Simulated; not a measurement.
## Calculated gradients around a point defect for Si3N4 with oxygen replacing N

Defect: oxygen replacing N, cell charge +1, 42 atoms; a supercell of Si3N4 (space group P6_3) built from a structure deposited in the COD, with the ions relaxed around the defect (PBE).

```
Si O N
1.0
     7.59500    0.00000    0.00000
    -3.79750    6.57746    0.00000
     0.00000    0.00000    8.70690
Si O N
18 1 23
Direct
  0.75526 0.16704 0.10853
  0.76567 0.17387 0.44258
  0.76570 0.17390 0.77449
  0.59569 0.76698 0.27522
  0.59434 0.76746 0.60855
  0.59567 0.76698 0.94188
  0.82811 0.59696 0.10855
  0.82624 0.59339 0.44202
  0.82626 0.59340 0.77508
  0.23225 0.82738 0.27539
  0.23192 0.82587 0.60856
  0.23226 0.82738 0.94173
  0.40709 0.23282 0.10854
  0.40417 0.23122 0.44252
  0.40417 0.23123 0.77455
  0.17915 0.41041 0.28090
  0.17327 0.40754 0.60853
  0.17915 0.41041 0.93615
  0.03056 0.33077 0.10852
  0.02809 0.33168 0.44088
  0.02810 0.33170 0.77617
  0.70550 0.03079 0.27448
  0.70061 0.02982 0.60854
  0.70555 0.03080 0.94259
  0.66998 0.69884 0.10854
  0.66994 0.69923 0.44164
  0.66991 0.69919 0.77547
  0.97123 0.66822 0.27481
  0.97011 0.66898 0.60856
  0.97124 0.66824 0.94230
  0.30414 0.97168 0.10856
  0.30096 0.97010 0.44173
  0.30102 0.97010 0.77538
  0.32524 0.29722 0.27385
  0.32630 0.29855 0.60853
  0.32522 0.29719 0.94322
  0.33382 0.66727 0.94454
  0.33383 0.66728 0.27257
  0.33371 0.66694 0.60856
  0.66932 0.33546 0.10853
  0.66461 0.33286 0.44067
  0.66462 0.33287 0.77642
```

Sites (sets of like atoms) are named by element and the number of their first atom in this list.

The defect sits at fractional position (0.0306, 0.3308, 0.1085).

All values are calculated (DFT, PBE, plane waves and PAW, scalar-relativistic, 420 eV cutoff, Γ-centred 3×3×2 k-points, Fermi–Dirac smearing 0.01 eV, cell charge +1), not measured.

C_Q = eQV_zz/h, which is 24.18 MHz for Q = 1 b and V_zz = 10²¹ V/m²; η = (V_xx − V_yy)/V_zz.

Moments used: Q(17O) = -25.58 mb; Q(14N) = 20.44 mb. A dash for C_Q marks nuclei without such a moment.

The last gradient column comes from a run on the pure host: its own cell of 14 atoms at the same lattice, PBE, 4×4×10 k-points, ions relaxed with PBE. Small differences can come from the two k-meshes. Its pressure is 6 GPa.

**Question.** List the sites by distance from the defect with their parameters.

**Answer.** The run is not spin-polarised.

```csv
site,atoms alike,distance (Å),V_zz (10²¹ V/m²),η,C_Q (MHz),V_zz (η) in the pure host
O,1,0.00,-10.75,0.02,6.65,N -4.90 (0.07)
Si18,1,1.79,6.42,0.24,–,0.99 (0.42)
Si16,1,1.79,6.42,0.24,–,0.99 (0.42)
Si1,1,1.82,7.84,0.01,–,0.99 (0.42)
N40,1,2.76,-5.20,0.16,-2.57,-4.83 (0.00)
N36,1,2.78,-5.01,0.04,-2.47,-4.90 (0.07)
N29,1,5.19,-4.86,0.07,-2.40,-4.90 (0.07)
Si5,1,5.84,1.04,0.28,–,0.99 (0.42)
```

The nearest sites are listed, then the nearest (where missing) and the farthest of each element: 8 of 42 sites, with |V_zz| up to 5.28 on the others.

Against the pure host, among the host's own atoms, the gradient tensor moves most on Si1 at 1.82 Å, by 7.00 along its most changed direction (V_zz from 0.99 to 7.84); on Si5, the farthest listed (5.84 Å), it moves by 0.09. On Si18 and Si16 the largest value lies along another axis than in the host, so the two V_zz can't be compared directly.

The impurity has 3 Si at 1.79–1.82 Å.

The defect repeats with the cell of 42 atoms, so it feels its images. N29 and Si5 lie about as near to a second image as to the first, so V_zz and η there (zeros too) aren't those beside a lone defect. A uniform background compensates the cell's charge. The cell keeps the host's lattice, and with the defect in it the PBE pressure is 8 GPa (in a charged cell this depends on the convention for the mean potential).

Run times: of two timed runs behind this (inputs of 14 to 42 atoms), the shorter took 72 s of wall time and the longer 9.9 min, on 1 to 4 threads of Arm Neoverse N1 or Arm Neoverse V2. Launch command of the longer: `dft run input.yaml --threads 1 --pin off --max-ram 3072MiB --backend cpu --events-out ev --progress --plain --runs-dir out`. The machines were shared, so the times are rough. The program was a development build.
